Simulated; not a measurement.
**Compressing BrCl: a fit and a missing row**

BrCl, Cmcm, a = 6.636 Å, b = 4.620 Å, c = 7.790 Å. The structure is a Materials Project entry; whether it is the stable form wasn't checked. The program: PBE+D3(BJ), PAW, 420 eV, Γ-centred 8×8×4 mesh on 4 atoms, Gaussian smearing 0.02 eV; no spin polarisation. Shape and atoms are relaxed at each volume; pressure is positive in compression.

| V (Å³/atom) | P (GPa) |
| --- | --- |
| 26.272 | ? |
| 27.168 | 1.03 |
| 28.064 | 0.60 |
| 28.959 | 0.27 |
| 29.855 | 0.00 |
| 30.751 | -0.21 |
| 31.646 | -0.35 |
| 32.841 | -0.51 |

Task: Take V0 = 29.855 Å³/atom, fit the third-order Birch–Murnaghan form to the other rows, and predict the missing pressure.

Result: With the Eulerian strain f = ½[(V0/V)^(2/3) − 1] and y = P/[3f(1 + 2f)^(5/2)], the form is the line y = B0 + 1.5 B0 (B0′ − 4) f. Rows (f, y): 0.03245, 9.04; 0.02105, 8.57; 0.01026, 8.34; -0.00976, 7.53; -0.01905, 6.75; -0.03079, 6.47. Means f = 0.0006933, y = 7.7833; Σ(Δf)² = 0.003005, ΣΔfΔy = 0.1256; the slope is their ratio. y = 7.754 + 41.82 f GPa, so B0 = 7.8 GPa and B0′ = 4 + 2 × (41.82)/(3 × 7.754) = 7.60. At V = 26.272, f = 0.04449, y = 9.615 and P = 1.59 GPa. The run gave 1.58 GPa, so the fit is 0.01 GPa too high, within twice the rms miss on the fitted rows (0.006 GPa).

Wall time of the runs with 4 atoms in the input, where recorded: PBE+D3(BJ) cell relaxation, 26 s on one thread of Intel Xeon Platinum 8259CL (Skylake/Cascade Lake); PBE+D3(BJ) fixed-volume relaxation (7 runs), 32 to 68 s each on one thread (processor not recorded). Each time covers all that its run computed. Some hosts were shared, so the times are rough. The program was a development build.
